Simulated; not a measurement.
TiSe2:

```
Se Ti
1.0
     3.53600    0.00000    0.00000
    -1.76800    3.06227    0.00000
     0.00000    0.00000    6.00400
Se Ti
2 1
Direct
  0.66667 0.33333 0.74480
  0.33333 0.66667 0.25520
  0.00000 0.00000 0.00000
```

Base run:

* Program: an electronic-structure code
* Functional: LDA
* Potentials or basis: built-in PAW
* Cutoff: 420 eV (not typed: the program's choice for these potentials)
* k mesh: 7 × 7 × 4
* Occupations: fermi-dirac, width 0.05 eV
* Spin: spin-orbit coupling, no magnetisation

Its results: band gap on the k mesh none (metal or under the smearing width); pressure -4.8 GPa; largest force 0.275 eV/Å.

After a change of settings the same cell gave: band gap on the k mesh none (metal or under the smearing width); pressure -2.3 GPa; largest force 0.089 eV/Å. Which change was it?
A. functional from LDA to r2SCAN; cutoff from 420 eV (not typed: the program's choice for these potentials) to 500 eV (not typed: the program's choice for these potentials)
B. k mesh from 7 × 7 × 4 to 9 × 9 × 5; spin from spin-orbit coupling, no magnetisation to no spin polarisation; potential files from those of the base run to others of the same set
C. functional from LDA to PBEsol

C.

PBEsol binds less tightly than LDA, so the same cell stands under more pressure.

Caveats: the PAW data sets come from PBE, with cores solved anew for the run's functional, which leaves a small shift of forces and pressure; this functional lacks dispersion, which binds the layers, so the pressure and a relaxed spacing across them are unreliable (some runs).

Runs at the PBE level aren't shown here.

Wall times with 3 atoms in the input: LDA band structure, 20 s; PBEsol band structure with spin-orbit coupling, 94 s; LDA band structure with spin-orbit coupling, 1.9 min; r2SCAN band structure with spin-orbit coupling, 2.3 min. They ran on 2 threads of Intel Xeon at 2.5 GHz (Skylake/Cascade Lake). The times give a sense of scale, and aren't a controlled comparison. The hosts were shared with other jobs. The program was a development build.
